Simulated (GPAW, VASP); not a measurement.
This is a calculation of Mg3Si for VASP 6.6.1. Atoms were shifted at random by some hundredths of an Å from the given cell, which wasn't relaxed again for these runs. The cell comes from a database or a generator and needn't be the stable form of this composition.

INCAR

```
  PREC = Accurate
  ENCUT = 520
  EDIFF = 1E-7
  ISMEAR = -1
  SIGMA = 0.05
  LREAL = False
  LASPH = True
  NELM = 60
  ALGO = Normal
  ISIF = 2
  LWAVE = False
  LCHARG = False
  GGA = PS
  NBANDS = 13
```

File KPOINTS:

```
regular mesh
0
Gamma
  9 6 5
```

POSCAR

```
Mg3Si
1.0
    3.1272510000      0.0000000000      0.0000000000
    0.0000000000      4.9351920000      0.0000000000
    0.0000000000      0.0000000000      5.1963370000
Si Mg
1 3
Direct
    0.5035710000     -0.0086240000      0.1565440000
    0.5006690000      0.5024860000      0.8293300000
   -0.0016810000      0.5037700000      0.3265720000
    0.0066000000     -0.0028630000      0.6745470000
```

Potentials or basis: VASP PAW PBE potentials, release 64 (Si, Mg).

Run with:

```bash
$ cat potpaw_PBE.64/Si/POTCAR potpaw_PBE.64/Mg/POTCAR > POTCAR
$ mpirun -np 1 vasp_std > vasp.out
```

**Question.** What does the same run look like in GPAW 26.7.0 (ASE script)? Potentials or basis there: PAW data sets generated for this functional, cutoff 800 eV.

**Answer.** As run (cutoffs and basis follow the program's own potentials, and thresholds, step limits or extra output files can differ):

File run.py:

```python
from ase import Atoms
from ase.dft.bandgap import bandgap
from ase.io import write
from ase.units import GPa
from gpaw import GPAW, PW, setup_paths

setup_paths.insert(0, '.')

atoms = Atoms(['Si', 'Mg', 'Mg', 'Mg'],
              cell=[[3.127251, 0.0, 0.0],
                    [0.0, 4.935192, 0.0],
                    [0.0, 0.0, 5.196337]],
              scaled_positions=[[0.503571, -0.008624, 0.156544],
                                [0.500669, 0.502486, 0.82933],
                                [-0.001681, 0.50377, 0.326572],
                                [0.0066, -0.002863, 0.674547]],
              pbc=True)

calc = GPAW(mode=PW(800),
            xc='PBEsol',
            kpts={'size': (9, 6, 5), 'gamma': True},
            occupations={'name': 'fermi-dirac', 'width': 0.05},
            nbands=30,
            convergence={'density': 1e-05, 'energy': 1e-05},
            maxiter=150,
            txt='gpaw.txt')
atoms.calc = calc
energy = atoms.get_potential_energy()
forces = atoms.get_forces()
stress = atoms.get_stress()
calc.write('gs.gpw')
write('result.traj', atoms)
print(f'Energy: {energy:.6f} eV')
print('Forces (eV/A):')
print(forces.round(4))
print('Stress (GPa):', (stress / GPa).round(3))
print('Fermi level:', round(calc.get_fermi_level(), 4), 'eV')
print(f'Gap: {bandgap(calc)[0]:.4f} eV, direct: {bandgap(calc, direct=True)[0]:.4f} eV')
```

Potentials or basis: PAW data sets generated in the run's folder for this functional, pw.

Run with:

```bash
$ gpaw-setup -f PBEsol Mg Si
$ OMP_NUM_THREADS=1 python run.py
```

Both were run:

|  | VASP | GPAW |
| --- | --- | --- |
| Pressure | -1.1 GPa | -1.0 GPa |
| Largest force | 0.254 eV/Å | 0.252 eV/Å |

The potentials hold 10 and 34 valence electrons a cell.

VASP's potentials were made for PBE.

Pressure is positive in compression.

Wall times: PBEsol single point in GPAW, 5.3 min on one thread of Arm Neoverse V1. The hosts were shared with other jobs.
